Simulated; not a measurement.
# WS2 under changes of volume

One of the cells (49.592 Å³/atom); the others are scaled copies at fixed shape and fractional positions:

```xyz
3
Lattice="3.1835 0.0000 0.0000 -1.5918 2.7570 0.0000 0.0000 0.0000 16.9506" Properties=species:S:1:pos:R:3 pbc="T T T"
W     0.0000    0.0000    0.0000
S     0.0000    1.8380    1.5595
S     0.0000    1.8380   15.3911
```

| Quantity | Value |
| --- | --- |
| Program | unnamed code |
| Functional | r2SCAN |
| Potentials or basis | all-electron LAPW, scalar-relativistic |
| Cutoff | 259 eV (chosen from the basis error) |
| Basis error allowed | 0.002 eV/atom |
| k mesh | 10 × 10 × 2 |
| Occupations | fermi-dirac, width 0.05 eV |
| Spin | no spin polarisation |

```tsv
volume (Å³/atom)	energy over the lowest point (meV/atom)	gap on the mesh (eV)	largest force (eV/Å)
46.616	35.25	2.29	1.209
47.608	14.71	2.22	0.766
48.600	?	?	?
49.592	0.00	2.09	0.021
50.583	4.08	2.03	0.372
51.575	14.77	1.97	0.696
52.567	31.35	1.92	0.996
```

Problem. What does the run at 48.600 Å³/atom give?

Solution. Energy over the lowest point 3.26 meV/atom; gap on the mesh 2.16 eV; largest force 0.357 eV/Å.

Worked out: A Birch-Murnaghan fit of order 3 (a polynomial in V^(-2/3)) to the other rows has its minimum at 49.52 Å³/atom with B0 = V·E''(V) = 60 GPa and B' = 4.4 at fixed shape and positions, which overstates the stiffness. It gives 3.27 meV/atom at 48.600 Å³/atom, against the run's 3.26. A straight line through the other rows of the gap, of slope -3.1 eV per unit of ln V, gives 2.16 eV, against the run's 2.16.

Energies are extrapolated to zero smearing.

Caveats: spin-orbit coupling is left out, which moves the levels of the heavy elements.

A mesh can miss the band edges.

The runs don't all hold the same shells in valence.

Timing: 7 timed runs behind this (r2SCAN single point; inputs of 3 atoms) needed 56 to 68 s of wall time each (median 64 s), on 2 threads of AMD EPYC 7R43 (Zen 3). Launch command: `dft run input.yaml --threads 2 --pin off --max-ram 8192MiB --backend cpu --events-out ev --progress --plain --runs-dir out`. The hosts were shared, so the times are rough. The program was a development build.
